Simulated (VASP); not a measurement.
Runs of VASP 6.6.1 on TiOs. Symmetry: Pm-3m, No. 221, cubic system. Conventional cell: a = 3.080 Å, b = 3.080 Å, c = 3.080 Å, α = 90.00°, β = 90.00°, γ = 90.00°. Ti (site symmetry m-3m) has 8 Os at 2.67 Å as nearest neighbours. Os (site symmetry m-3m) has 8 Ti at 2.67 Å as nearest neighbours. 

| task | level | potentials or basis | cell | gap on the mesh (eV) | pressure (GPa) |
| --- | --- | --- | --- | --- | --- |
| single point | r2SCAN | VASP PAW PBE potentials, release 64 (Ti_sv, Os) | functional r2scan, volume scaled by 0.96 | none | 13.0 |
| single point | LDA | VASP PAW LDA potentials, release 64 (Ti_sv, Os) | as given | none | -10.0 |
| electric field gradients | r2SCAN | VASP PAW PBE potentials, release 64 (Ti_sv, Os) | as given | none | (a) |
| single point | PBE | VASP PAW PBE potentials, release 64 (Ti_sv, Os) | as given | none | 3.3 |

Alike in all rows: no spin polarisation; k mesh 11 × 11 × 11; cutoff (eV) 520; smearing fermi-dirac 0.05 eV.

Q: Fill in the values left out.

A: (a) 1.0.

Caveats: the PAW data sets were made with another functional, which shifts forces and pressure a little (some runs).

A k mesh can miss the band edges, and the runs leave out spin-orbit coupling on Os.

A gap of «none» marks a metal or a gap under the smearing width.

Run times: 4 timed runs behind this (inputs of 2 atoms) took 12 to 71 s of wall time each, on one MPI rank of AMD EPYC 9R45 (Zen 5). For example: LDA single point, 12 s; PBE single point, 30 s; r2SCAN single point, 57 s. Launch command: `mpirun -np 1 vasp_std > vasp.out`. The times give a sense of scale, and aren't a controlled comparison. The hosts were shared, so the times are rough.
